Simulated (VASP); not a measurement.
Write the native input for VASP 6.6.1 that does the following.

| Quantity | Value |
| --- | --- |
| Task | electric field gradients |
| Functional | PBEsol |
| Potentials or basis | VASP PAW PBE potentials, release 64 (La, Ge_d, Pt_pv) |
| Cutoff | 600 eV |
| k mesh | 4 × 8 × 4 |
| Occupations | fermi-dirac, width 0.05 eV |
| Spin | no spin polarisation |
| Further INCAR settings | ALGO = Normal; EDIFF = 1e-07 |

The structure of LaGe2Pt2 lies in POSCAR:

```
LaGe2Pt2
1.0
    9.8499507368      0.0000000000      0.0000000000
    0.0000000000      4.4584370000      0.0000000000
   -0.1443544580      0.0000000000      8.8844488724
La Ge Pt
4 8 8
Direct
    0.7566389400      0.7454463600      0.8716829700
    0.2433610600      0.2454463600      0.6283170300
    0.7566389400      0.7545536400      0.3716829700
    0.2433610600      0.2545536400      0.1283170300
    0.0005072700      0.7581403100      0.1253510400
    0.6208230100      0.1966595200      0.6099037500
    0.6208230100      0.3033404800      0.1099037500
    0.0005072700      0.7418596900      0.6253510400
    0.3791769900      0.8033404800      0.3900962500
    0.9994927300      0.2581403100      0.3746489600
    0.3791769900      0.6966595200      0.8900962500
    0.9994927300      0.2418596900      0.8746489600
    0.4998580100      0.6817447500      0.6407970100
    0.8769494600      0.2572182300      0.1227045900
    0.4998580100      0.8182552500      0.1407970100
    0.5001419900      0.1817447500      0.8592029900
    0.1230505400      0.7572182300      0.3772954100
    0.1230505400      0.7427817700      0.8772954100
    0.5001419900      0.3182552500      0.3592029900
    0.8769494600      0.2427817700      0.6227045900
```

The cell is a database's computed one.

The input as run:

INCAR

```
ALGO = Normal ; EDIFF = 1E-7
ENCUT = 600 ; GGA = PS
ISIF = 2 ; ISMEAR = -1
LASPH = T ; LCHARG = F
LEFG = T ; LREAL = F
LWAVE = F ; NELM = 60
PREC = Accurate ; SIGMA = 0.05
```

KPOINTS

```
k-points
0
Gamma
  4 8 4
```

Potentials or basis: VASP PAW PBE potentials, release 64 (La, Ge_d, Pt_pv).

Command:

```bash
$ cat potpaw_PBE.64/La/POTCAR potpaw_PBE.64/Ge_d/POTCAR potpaw_PBE.64/Pt_pv/POTCAR > POTCAR
$ mpirun -np 1 vasp_std > vasp.out
```

Results of the run:

| Quantity | Value |
| --- | --- |
| Pressure | -2.7 GPa |
| Largest force | 0.112 eV/Å |
| Band gap on the k mesh | none (metal or under the smearing width) |

Caveat: the PAW data sets were made with another functional, which shifts forces and pressure a little.

It took 3.2 h on 1 thread of AMD EPYC 7R13 Processor (Zen 3) (shared host), peak memory 2.5 GiB.
